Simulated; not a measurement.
## Bi$_{2}$TeSe$_{2}$ single point

Input file of the program:

```yaml
crystal:
  lattice:
    - [4.144919, 0.0, 0.0]
    - [-2.07246, 3.589611, 0.0]
    - [-2.07246, 1.196537, 9.623912]
  atoms:
    - { symbol: Bi, position: [0.39806, 0.60194, 0.19418] }
    - { symbol: Bi, position: [0.60194, 0.39806, 0.80582] }
    - { symbol: Se, position: [0.2116, 0.7884, 0.6348] }
    - { symbol: Se, position: [0.7884, 0.2116, 0.3652] }
    - { symbol: Te, position: [0.0, 0.0, 0.0] }
  symmetry: { tolerance: 0.0003 }
kpoints:
  mp_grid: { grid: [9, 9, 9], shift: [0, 0, 0] }
  band_path:
    path:
      - [0.0, 0.0, 0.0]
      - [0.0, 0.0, 0.5]
      - [0.64605624, -0.32302812, 0.17697188]
      - [0.67697188, -0.35394376, -0.17697188]
      - [0.5, 0.0, 0.0]
      - [0.0, 0.0, 0.0]
      - [0.67697188, -0.33848594, -0.33848594]
      - [0.66151406, -0.33848594, 0.0]
      - [0.5, -0.5, 0.0]
      - [0.0, 0.0, 0.0]
    npoints: 6
magnetization:
  spin_polarized: false
scf:
  occupations: { method: fermi_dirac }
  lower_state_search: "off"
  max_iter: 200
hamiltonian:
  pseudopotentials: { kind: paw }
  xc: pbe
basis:
  ecutwfc: 420
  fft_grid_basis: typed
output:
  forces: true
  stress: true
  eigenvalues: true
  bader: true
  populations: true
  elf: true
  write_potential: true
  volumetric_format: npy
  dos:
    e_range: [-12, 8]
    de: 0.05
    projected: { site_lists: { Bi: [Bi], Se: [Se], Te: [Te] } }
checkpoint:
  read: saved_state
```

The run starts from an earlier solution of this cell. 

Output (shortened):

```
Warning: crystal.lattice misses the space group found at crystal.symmetry.tolerance 3.0e-4 in a digit that the deck types, which is why this is a warning: making the lattice exact moves one of its numbers by a whole unit of that number's last typed decimal, or more. The operation that it misses by the most changes a squared length by the fraction 2.96e-6.
Pseudopotentials: kind: paw
Pseudopotential: Bi, paw, valence charge 15, recommended cutoff 420 eV (normal), Bi.paw
Pseudopotential: Se, paw, valence charge 16, recommended cutoff 420 eV (normal), Se.paw
Pseudopotential: Te, paw, valence charge 16, recommended cutoff 420 eV (normal), Te.paw
Functional definition: PBE
  exchange = pbe_x(kappa = kappa, mu = beta*pi^2/3)
  correlation = pbe_c(beta = beta)
Crystal: 5 atoms, lattice volume = 143.191 Å³
Basis set: ecut = 420 eV, 2769 PW (Γ), exchange–correlation on 60×60×144 points (8 copies of the dense FFT grid, shifted against one another)
Bands: 47, of which v1, the nominal top of the filled ones, is band 39 counted from 1 (38 counted from 0)
Symmetry: 12 space group operations
Space group: R-3m (ITA 166), of the structure as read, at distance tolerance 1.6e-3 Å
k-points: 85 of 729
Initial density: read from a saved state, or passed on in memory by an earlier SCF of this step, an earlier step, the calling program or the single point that the run made first
Functional: x = pbe(κ = 0.804, μ = 0.2195), c = pbe(β = 0.0667)
Free energy (F): -42712.1289 eV
Harris-Foulkes:  -42712.1289 eV  (|F-HF|=8.91e-8)
Internal energy: -42712.1269 eV  (E = F + TS)
E sigma→0 (E₀):  -42712.1279 eV
Entropy (-TS):   -0.0020 eV (-0.391 meV/atom)
Fermi energy:    10.1450 eV
--- Per-component energies (eV) ---
  E_band       = -1171.0202
  E_kinetic    = 1024.5174
  E_local      = -9033.7909  (includes V_loc(G=0)·N_el)
  E_nonlocal   = -377.2520
  E_hartree    = 4161.5586
  E_xc         = -638.8180
  E_vxc        = -593.2993  (∫ρ·V_xc dr)
  E_paw        = -29810.8443  (= ΣΔE_a)
  E_vpaw       = -514.3135  (= ΣTr[D̂ρ^β])
  E_aug_tail   = -0.0023  (compensation charges beyond the density's cutoff)
  E_ewald      = -8037.4954
  E_smearing   = -0.0020  (= −TS)
--- Forces (eV/Å), atoms counted from 1 ---
  atom   1  Bi     0.0000     0.0000     1.9186
  atom   2  Bi     0.0000     0.0000    -1.9186
  atom   3  Se     0.0000     0.0000     0.2930
  atom   4  Se     0.0000     0.0000    -0.2930
  atom   5  Te     0.0000     0.0000     0.0000
--- Stress (GPa, compression-positive) ---
        6.7064       0.0000       0.0000
        0.0000       6.7064       0.0000
        0.0000       0.0000       7.1035
  P = ⅓ Tr σ = 6.8388 GPa (68.388 kbar)
--- Löwdin populations: 5 sites ---
  site symbol       q [e]
     0     Bi     14.5038
     1     Bi     14.5038
     2     Se     16.3088
     3     Se     16.3088
     4     Te     16.1634
  spilling = 0.0027 (of n_electrons = 78.0000)
```

Absolute energies hang on the potentials; compare differences alone.

Origin: a database entry at a rescaled volume. Caveats: atoms or cell far from equilibrium.

The run behind this (5 atoms in its input) took 1.7 min of wall time on one thread (processor not recorded). The program was a development build.
